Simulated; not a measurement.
**SCF questions for HgTe**

HgTe is taken as a measured crystal structure (space group F-43m), 2 atoms in the cell. Source: COD entry 1010945, which need not be the ambient phase.

```xyz
2
Lattice="0.0000 3.2150 3.2150 3.2150 0.0000 3.2150 3.2150 3.2150 0.0000" Properties=species:S:1:pos:R:3 pbc="T T T"
Hg    0.0000    0.0000    0.0000
Te    4.8225    4.8225    4.8225
```

Atoms are numbered from 1 in the order listed.

Method: development build ahead of 0.2.0, DFT, PBE, PAW, plane waves, scalar-relativistic.

* Plane-wave cutoff: 420 eV
* k-point mesh: 6×6×6 (Γ-centred)
* Occupations: Fermi–Dirac smearing, 0.02 eV
* Valence electrons: 36
* Spin: off

The starting density is a sum of atomic densities corrected by a trained network, so it is already close to self-consistency.

Default run: converged in 6 iterations, with no gap on the k-mesh. The search for lower states is off, and runs that name a mixer don't switch to direct minimisation.

Task: Outcome with Fermi–Dirac width 0.003 eV, no switch to direct minimisation (limit 70 iterations)?

Result: Converged in 6 iterations: free energy shifted by +0.2 meV/atom, zero-width estimate shifted by +0.1 meV/atom.

Task: What happens with linear mixing, β 0.3, no preconditioner (limit 70 iterations)?

Result: Converged in 13 iterations: the same free energy.

Task: Outcome with Broyden, β 0.7, preconditioner local Kerker (limit 70 iterations)?

Result: Converged in 5 iterations: the same free energy.

Task: Outcome with tetrahedron occupations (limit 70 iterations)?

Result: Converged in 6 iterations: free energy shifted by +0.2 meV/atom, zero-width estimate shifted by +0.1 meV/atom.

Task: Rank these settings by the iterations they needed, fewest first.
A. 1 band beyond the filled ones
B. linear mixing, β 0.7, Kerker
C. Broyden, β 0.7, preconditioner local Kerker
D. MSR1 mixing, preconditioner Kerker
E. linear mixing, β 0.3, no preconditioner

Result: C (5), A (6), D (7), E (13), B (15).

Time and hardware: 8 timed runs behind this (inputs of 2 atoms) needed 0.94 to 1.5 s of wall time each (median 1.2 s), on 2 threads of Arm Neoverse V2. Launch command: `dft run input.yaml --threads 2 --pin off --max-ram 5120MiB --backend cpu --events-out ev --progress --plain --runs-dir out`. The hosts were shared with other jobs.
